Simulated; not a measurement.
MnCN2: what changed settings do

All trials start from this input:

```yaml
crystal:
  lattice:
    - [1.679151491, 0.9694585653, 4.78227]
    - [-1.679151491, 0.9694585653, 4.78227]
    - [0.0, -1.9389171306, 4.78227]
  atoms:
    - { symbol: Mn, position: [0.0, 0.0, 0.0], spin: 4.0 }
    - { symbol: C, position: [0.5, 0.5, 0.5] }
    - { symbol: "N", position: [0.5854666667, 0.5854666667, 0.5854666667] }
    - { symbol: "N", position: [0.4145333333, 0.4145333333, 0.4145333333] }
basis:
  ecutwfc: 420
kpoints:
  mp_grid: { grid: [6, 6, 6] }
hamiltonian:
  xc: pbe
scf:
  occupations: { method: gaussian, width: 0.1 }
  lower_state_search: "off"
output:
  forces: true
  stress: true
  eigenvalues: true
  populations: true
magnetization:
  spin_polarized: true
```

Command:

```bash
dft run input.yaml --threads 1 --pin off --max-ram 1331MiB --backend cpu --events-out ev --progress --plain --runs-dir out
```

The run converges in 12 SCF iterations on 32 irreducible k-points: pressure 2.48 GPa, largest force 0.909 eV/Å, gap on the sampled k-points 0.21 eV, cell moment 5.00 μB.

The inputs are trials, many of them unsound on purpose. Their numbers show the effect of the settings and aren't properties of the material. Each trial's input is given as a difference from the reference's; energies are extrapolated to zero smearing where there is one, and pressure is positive in compression.

**Question.** Trial 1:

```diff
 crystal:
   atoms:
-    - { symbol: Mn, position: [0.0, 0.0, 0.0], spin: 4.0 }
+    - { symbol: Mn, position: [0.0, 0.0, 0.0], spin: 4.59 }
 basis:
-  ecutwfc: 420
+  ecutwfc: 150
+  ecutrho_ratio: 12
 scf:
+  eigensolver: { mixed_precision: false }
+  max_iter: 56
```

What happens?

**Answer.** The run converges in 11 SCF iterations on 32 irreducible k-points: energy 17.87 eV per atom above the reference, pressure 8.68 GPa (unreliable at so low a cutoff), largest force 1.429 eV/Å (unreliable too), no gap, cell moment 3.80 μB. It warns that the cutoff lies under the recommended one, 420 eV for these potentials.

**Question.** Trial 2:

```diff
 basis:
-  ecutwfc: 420
+  ecutwfc: 250
 kpoints:
-  mp_grid: { grid: [6, 6, 6] }
+  mp_grid: { grid: [3, 3, 3] }
 hamiltonian:
-  xc: pbe
+  xc: blyp
+  dispersion: none
 scf:
-  occupations: { method: gaussian, width: 0.1 }
-  lower_state_search: "off"
+  occupations: { method: fermi_dirac, width: "600 K" }
+  max_iter: 100
+  self_checks: high
```

What does the program give?

**Answer.** The run converges in 11 SCF iterations on 6 irreducible k-points: pressure 6.61 GPa (unreliable at so low a cutoff), largest force 0.795 eV/Å (unreliable too), cell moment 5.00 μB. It warns that the cutoff lies under the recommended one, 420 eV for these potentials. Forces of BLYP on these PAW sets can be off by 10 %.

**Question.** Trial 3:

```diff
 crystal:
   atoms:
-    - { symbol: Mn, position: [0.0, 0.0, 0.0], spin: 4.0 }
+    - { symbol: Mn, position: [0.0, 0.0, 0.0], spin: 4.59 }
 kpoints:
-  mp_grid: { grid: [6, 6, 6] }
+  mp_grid: { kspacing: 1.3 }
+  band_path: { path: [[0, 0, 0], [0.5, 0, 0], [0.5, 0.5, 0.5]], npoints: 4 }
 scf:
-  occupations: { method: gaussian, width: 0.1 }
+  occupations: { method: tetrahedron_uncorrected }
+  algorithm: density_mixing
+  max_iter: 55
```

What does the program give?

**Answer.** The run converges in 10 SCF iterations on 4 irreducible k-points: energy 110 meV per atom above the reference, pressure 5.04 GPa, largest force 0.529 eV/Å, gap on the sampled k-points 0.16 eV, cell moment 5.00 μB. It warns that the printed bands weren't solved further after the SCF.

**Question.** Trial 4:

```diff
 crystal:
   atoms:
-    - { symbol: Mn, position: [0.0, 0.0, 0.0], spin: 4.0 }
+    - { symbol: Mn, position: [0.0, 0.0, 0.0], spin: 4.59 }
 kpoints:
-  mp_grid: { grid: [6, 6, 6] }
+  mp_grid: { kspacing: 1.3 }
 scf:
+  max_iter: 30
+  convergence: { dr2_threshold: "1e-5 eV" }
 output:
-  stress: true
+  stress: false
```

What does the program give?

**Answer.** The run converges in 13 SCF iterations on 4 irreducible k-points: energy 111 meV per atom above the reference, largest force 0.648 eV/Å, cell moment 4.87 μB. It warns that the SCF threshold is loose for the forces.

**Question.** Trial 5 (origin moved):

```diff
 crystal:
   atoms:
-    - { symbol: Mn, position: [0.0, 0.0, 0.0], spin: 4.0 }
-    - { symbol: C, position: [0.5, 0.5, 0.5] }
-    - { symbol: "N", position: [0.5854666667, 0.5854666667, 0.5854666667] }
-    - { symbol: "N", position: [0.4145333333, 0.4145333333, 0.4145333333] }
+    - { symbol: Mn, position: [0.922, 0.213, 0.719], spin: 4.59 }
+    - { symbol: C, position: [1.422, 0.713, 1.219] }
+    - { symbol: "N", position: [1.5074666667, 0.7984666667, 1.3044666667] }
+    - { symbol: "N", position: [1.3365333333, 0.6275333333, 1.1335333333] }
```

What does the program give?

**Answer.** The run converges in 11 SCF iterations on 32 irreducible k-points: the reference's energy to 0.01 meV per atom, pressure 2.48 GPa, largest force 0.910 eV/Å, gap on the sampled k-points 0.21 eV, cell moment 5.00 μB.

**Question.** Trial 6:

```diff
 crystal:
   atoms:
-    - { symbol: Mn, position: [0.0, 0.0, 0.0], spin: 4.0 }
+    - { symbol: Mn, position: [0.0, 0.0, 0.0], spin: 4.59 }
 basis:
-  ecutwfc: 420
+  ecutwfc: 40
 scf:
+  max_iter: 95
```

What does the program give?

**Answer.** The run converges in 17 SCF iterations on 32 irreducible k-points: energy 332 eV per atom above the reference, pressure -2122 GPa (unreliable at so low a cutoff), largest force 79.761 eV/Å (unreliable too), no gap, cell moment 0.00 μB. It warns that the cutoff lies under the recommended one, 420 eV for these potentials; that the starting moments were lost.

**Question.** Trial 7:

```diff
 crystal:
   atoms:
-    - { symbol: Mn, position: [0.0, 0.0, 0.0], spin: 4.0 }
+    - { symbol: Mn, position: [0.0, 0.0, 0.0], spin: 4.59 }
 basis:
-  ecutwfc: 420
+  ecutwfc: "20 Ry"
+  xc_grid: 4
 kpoints:
-  mp_grid: { grid: [6, 6, 6] }
+  mp_grid: { grid: [3, 3, 3], shift: [0, 0, 0.5] }
```

What does the program give?

**Answer.** The run converges in 10 SCF iterations on 10 irreducible k-points: energy 507 meV per atom above the reference, pressure 3.89 GPa, largest force 1.101 eV/Å, gap on the sampled k-points 0.65 eV, cell moment 5.00 μB. It warns that the cutoff lies under the recommended one, 420 eV for these potentials; that the mesh lowers the symmetry.

**Question.** Trial 8 (atoms moved):

```diff
 crystal:
   atoms:
-    - { symbol: Mn, position: [0.0, 0.0, 0.0], spin: 4.0 }
-    - { symbol: C, position: [0.5, 0.5, 0.5] }
-    - { symbol: "N", position: [0.5854666667, 0.5854666667, 0.5854666667] }
-    - { symbol: "N", position: [0.4145333333, 0.4145333333, 0.4145333333] }
+    - { symbol: Mn, position: [-0.001325232, 0.0024727937, 0.0138831138], spin: 4.59 }
+    - { symbol: C, position: [0.4789513076, 0.5100678643, 0.5107282017] }
+    - { symbol: "N", position: [0.5932535854, 0.5731167153, 0.5970844788] }
+    - { symbol: "N", position: [0.4227160037, 0.4192961212, 0.4152125671] }
 basis:
-  ecutwfc: 420
+  ecutwfc: "16 Ry"
 kpoints:
-  mp_grid: { grid: [6, 6, 6] }
+  mp_grid: { grid: [3, 3, 3] }
 hamiltonian:
+  dispersion: none
 scf:
-  occupations: { method: gaussian, width: 0.1 }
+  occupations: { method: tetrahedron }
+  n_extra_bands: 5
 output:
-  eigenvalues: true
+  eigenvalues: false
```

What happens?

**Answer.** The run converges in 13 SCF iterations on 14 irreducible k-points: pressure 8.53 GPa (unreliable at so low a cutoff), largest force 7.318 eV/Å (unreliable too), cell moment 5.00 μB. It warns that the cutoff lies under the recommended one, 420 eV for these potentials; that the bands leave little room for a larger moment; that the state wasn't tested for a lower one; that forces and stress under tetrahedra may miss the energy's slope.

Wall times with 4 atoms in the input: BLYP single point, 6.5 s; PBE single point (8 runs), 6.2 to 20 s each. They ran on one thread (processor not recorded). This isn't a like-for-like benchmark. The program was a development build.
